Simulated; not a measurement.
**SiRh: relaxation of cell and atoms with PBE**

The system is SiRh.

```
CELL_PARAMETERS angstrom
2.98301 0.00000 0.00000
0.00000 2.98301 0.00000
0.00000 0.00000 2.98301
ATOMIC_POSITIONS crystal
Rh 0.00000 0.00000 0.00000
Si 0.50000 0.50000 0.50000
```

The cell comes from a database or a generator and needn't be the stable form of this composition.

```
Program             : unnamed code
Task                : relaxation of cell and atoms
Functional          : PBE
Potentials or basis : all-electron LAPW, relativistic spinors
Basis error allowed : 0.001 eV/atom
k mesh              : 7 × 7 × 7
Occupations         : fermi-dirac, width 0.05 eV
Spin                : spin-orbit coupling, no magnetisation
```

* Relaxed volume: 13.18 Å³/atom
* Relaxed cell: a = 2.976 Å, b = 2.976 Å, c = 2.976 Å, α = 90.00°, β = 90.00°, γ = 90.00°
* Space group after relaxing (to 0.05 Å): Pm-3m (No. 221)
* Energy gained by relaxing: 0.4 meV/atom
* Ionic steps: 4
* Pressure after relaxing: 0.0 GPa

Step by step:
```csv
step,energy change (eV),largest force (eV/Å),volume (Å³)
1,0.0000,0.0000,26.54
2,-0.0008,0.0000,26.32
3,-0.0009,0.0000,26.36
4,-0.0009,0.0000,26.36
```

Final structure:
```
Rh Si
1.0
     2.97620    0.00000    0.00000
     0.00000    2.97620    0.00000
     0.00000    0.00000    2.97620
Rh Si
1 1
Cartesian
  0.0000 0.0000 0.0000
  1.4881 1.4881 1.4881
```

Run time: 87 s on 1 thread of Arm Neoverse V2, with other jobs on the host, peak memory 0.42 GiB.

Caveat: the k mesh is thin for a metal, which can move the energy by tens of meV per atom.
